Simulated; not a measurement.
A 20-atom cell of Li₃AlH₆ (R-3) from a materials database at its r2SCAN geometry, run at 2 levels of theory. Spin-unpolarised throughout; all numbers are computed.

The r2SCAN input:
```yaml
crystal:
  lattice:
    - [3.9918792939, 2.3047125849, 3.1374307192]
    - [-3.9918792939, 2.3047125849, 3.1374307192]
    - [0.0, -4.6094251698, 3.1374307191]
  atoms:
    - { symbol: Li, position: [0.7490369166, 0.566877491, 0.0606864336] }
    - { symbol: Li, position: [0.0606864336, 0.7490369166, 0.566877491] }
    - { symbol: Li, position: [0.2509630834, 0.433122509, 0.9393135664] }
    - { symbol: Li, position: [0.9393135664, 0.2509630834, 0.433122509] }
    - { symbol: Li, position: [0.566877491, 0.0606864336, 0.7490369166] }
    - { symbol: Li, position: [0.433122509, 0.9393135664, 0.2509630834] }
    - { symbol: Al, position: [0.5, 0.5, 0.5] }
    - { symbol: Al, position: [0.0, 0.0, 0.0] }
    - { symbol: H, position: [0.0890405504, 0.95156265, 0.2944300648] }
    - { symbol: H, position: [0.9109594496, 0.04843735, 0.7055699352] }
    - { symbol: H, position: [0.2053560399, 0.4274219208, 0.5683369097] }
    - { symbol: H, position: [0.5683369097, 0.2053560399, 0.4274219208] }
    - { symbol: H, position: [0.4274219208, 0.5683369097, 0.2053560399] }
    - { symbol: H, position: [0.7946439601, 0.5725780792, 0.4316630903] }
    - { symbol: H, position: [0.4316630903, 0.7946439601, 0.5725780792] }
    - { symbol: H, position: [0.5725780792, 0.4316630903, 0.7946439601] }
    - { symbol: H, position: [0.7055699352, 0.9109594496, 0.04843735] }
    - { symbol: H, position: [0.95156265, 0.2944300648, 0.0890405504] }
    - { symbol: H, position: [0.2944300648, 0.0890405504, 0.95156265] }
    - { symbol: H, position: [0.04843735, 0.7055699352, 0.9109594496] }
kpoints:
  mp_grid: { grid: [6, 6, 6] }
  band_path:
    path:
      - [0.0, 0.0, 0.0]
      - [0.5, 0.0, 0.0]
      - [0.5, -0.5, 0.5]
      - [0.4755279645, -0.5244720355, 0.4755279645]
      - [0.5, -0.5, 0.0]
      - [0.354167, -0.473958, -0.494792]
      - [0.270833, 0.270833, 0.270833]
      - [0.0, 0.3333333333, -0.5]
    npoints: 1
hamiltonian:
  xc: r2scan
scf:
  occupations: { method: fixed }
  n_extra_bands: 9
output:
  forces: true
  stress: true
  eigenvalues: true
  write_density: true
  write_potential: true
  elf: true
  volumetric_format: npy
```

Main results, then, where recorded, the levels near the gap in eV from the Fermi energy (columns number the bands from 0), one row a point of the path (Γ, L, T, P₀, F, (0.354, -0.474, -0.495), P₂–Γ (0.43), (0, 1/3, -1/2)):
```
Crystal: 20 atoms, lattice volume = 173.189 Å³
Symmetry: 6 space group operations
Space group: R-3 (ITA 148)
```
```
Basis set: ecut = 500 eV, 4385 PW (Γ)
Bands: 27, of which v1, the nominal top of the filled ones, is band 18 counted from 1 (17 counted from 0)
k-points: 40 of 216
Free energy (F): -2509.768323 eV
Fermi energy:    0.674779 eV
--- Forces (eV/Å), atoms counted from 1 ---
  atom   1  Li      0.00051      0.00033    -0.00060
  atom   2  Li    -0.00054      0.00028    -0.00060
  atom   3  Li    -0.00051    -0.00033      0.00060
  atom   4  Li      0.00054    -0.00028      0.00060
  atom   5  Li      0.00003    -0.00061    -0.00060
  atom   6  Li    -0.00003      0.00061      0.00060
  atom   7  Al      0.00000      0.00000      0.00000
  atom   8  Al      0.00000      0.00000      0.00000
  atom   9  H     -0.00074      0.00002      0.00002
  atom  10  H       0.00074    -0.00002    -0.00002
  atom  11  H       0.00024      0.00010    -0.00071
  atom  12  H     -0.00021      0.00016    -0.00071
  atom  13  H     -0.00003    -0.00026    -0.00071
  atom  14  H     -0.00024    -0.00010      0.00071
  atom  15  H       0.00021    -0.00016      0.00071
  atom  16  H       0.00003      0.00026      0.00071
  atom  17  H     -0.00035      0.00065    -0.00002
  atom  18  H       0.00038      0.00063      0.00002
  atom  19  H       0.00035    -0.00065      0.00002
  atom  20  H     -0.00038    -0.00063    -0.00002
--- Stress (GPa, compression-positive) ---
       -0.000199       0.000000       0.000000
        0.000000      -0.000199       0.000000
        0.000000       0.000000      -0.002380
  P = ⅓ Tr σ = -0.0009 GPa (-0.009 kbar)
```
```tsv
band_13	band_14	band_15	band_16	band_17	band_18	band_19	band_20
-2.170	-2.170	-2.012	-1.258	-1.258	4.286	5.276	5.276
-2.506	-1.924	-1.904	-0.747	-0.728	4.834	4.988	5.425
-3.617	-0.147	-0.147	-0.040	-0.040	6.168	6.548	6.548
-3.565	-0.158	-0.158	-0.047	-0.047	5.992	6.524	6.524
-2.150	-1.986	-1.361	-0.405	-0.084	4.392	4.863	5.465
-3.408	-0.450	-0.344	-0.098	0.004	5.687	5.782	6.001
-2.522	-0.947	-0.947	-0.595	-0.595	4.194	5.050	5.050
-2.261	-1.936	-1.277	-0.644	-0.189	4.271	4.753	5.265
```

The r2SCAN gap is indirect, 4.19 eV (k = (0.354, -0.474, -0.495) to P₂–Γ (0.43 of the way from P₂)), below the direct gap of 4.46 eV at k = (0, 1/3, -1/2).

Task: Another run on the same cell gave
```
Basis set: ecut = 420 eV, 3353 PW (Γ)
Bands: 27, of which v1, the nominal top of the filled ones, is band 18 counted from 1 (17 counted from 0)
k-points: 14 of 64
hybrid outer 1: dexx = +7.938e-3 eV, tail = 8.21e-6 eV
hybrid outer 2: dexx = +2.583e-7 eV, tail = 3.52e-9 eV, Δε = 4.98e-4 eV, ΔF = 2.08e-4 eV/Å
Free energy (F): -2501.199331 eV
Fermi energy:    0.242748 eV
--- Forces (eV/Å), atoms counted from 1 ---
  atom   1  Li    -0.00744    -0.00159      0.00150
  atom   2  Li      0.00510    -0.00565      0.00150
  atom   3  Li      0.00744      0.00159    -0.00150
  atom   4  Li    -0.00510      0.00565    -0.00150
  atom   5  Li      0.00234      0.00724      0.00150
  atom   6  Li    -0.00234    -0.00724    -0.00150
  atom   7  Al      0.00000      0.00000      0.00000
  atom   8  Al      0.00000      0.00000      0.00000
  atom   9  H       0.01316    -0.02395      0.01754
  atom  10  H     -0.01316      0.02395    -0.01754
  atom  11  H     -0.01825    -0.01915    -0.01920
  atom  12  H       0.02571    -0.00623    -0.01920
  atom  13  H     -0.00746      0.02538    -0.01920
  atom  14  H       0.01825      0.01915      0.01920
  atom  15  H     -0.02571      0.00623      0.01920
  atom  16  H       0.00746    -0.02538      0.01920
  atom  17  H     -0.01416    -0.02337    -0.01754
  atom  18  H     -0.02732      0.00058      0.01754
  atom  19  H       0.01416      0.02337      0.01754
  atom  20  H       0.02732    -0.00058    -0.01754
--- Stress (GPa, compression-positive) ---
       -0.090053       0.000007       0.000000
       -0.000007      -0.090053       0.000000
        0.000000       0.000000       0.009232
  P = ⅓ Tr σ = -0.0570 GPa (-0.570 kbar)
```
```tsv
band_13	band_14	band_15	band_16	band_17	band_18	band_19	band_20
-2.298	-2.298	-2.126	-1.336	-1.336	4.788	5.788	5.788
-2.660	-2.052	-2.033	-0.784	-0.762	5.359	5.514	5.945
-3.863	-0.138	-0.138	-0.021	-0.021	6.736	7.096	7.096
-3.806	-0.149	-0.149	-0.029	-0.029	6.556	7.072	7.072
-2.268	-2.125	-1.440	-0.411	-0.074	4.905	5.384	5.998
-3.635	-0.460	-0.347	-0.085	0.024	6.231	6.325	6.548
-2.680	-0.997	-0.997	-0.619	-0.619	4.700	5.566	5.566
-2.394	-2.067	-1.349	-0.670	-0.187	4.779	5.267	5.789
```
Which level of theory and mesh gave it?

Result: It is HSE06, judged by the exchange loop and the size of the gap (a near hybrid could fit too), on 4×4×4; the blocks that differ from the first input, but for the band path:
```yaml
kpoints:
  mp_grid: { grid: [4, 4, 4] }
hamiltonian:
  xc: hse06
```
The HSE06 gap is indirect, 4.68 eV (k = (0.354, -0.474, -0.495) to P₂–Γ (0.43 of the way from P₂)), below the direct gap of 4.97 eV at k = (0, 1/3, -1/2). The mean stress, -0.1 GPa, is small, and the program warns that its thresholds are loose for a hybrid's stress.

The hybrids run on coarser meshes, which limits their stresses and small splittings of levels.

Totals of different functionals can't be compared.

Wall time of the runs with 20 atoms in the input: PBE band structure, 14 s; PBE relaxation, 14 s; r2SCAN single point, 16 s; r2SCAN relaxation, 22 s; HSE06 single point, 63 s. They ran on one NVIDIA H100 GPU, with 2 threads of AMD EPYC 7R13 (Zen 3). Each time covers all that its run computed. The hosts were shared, so the times are rough. The program was a development build.
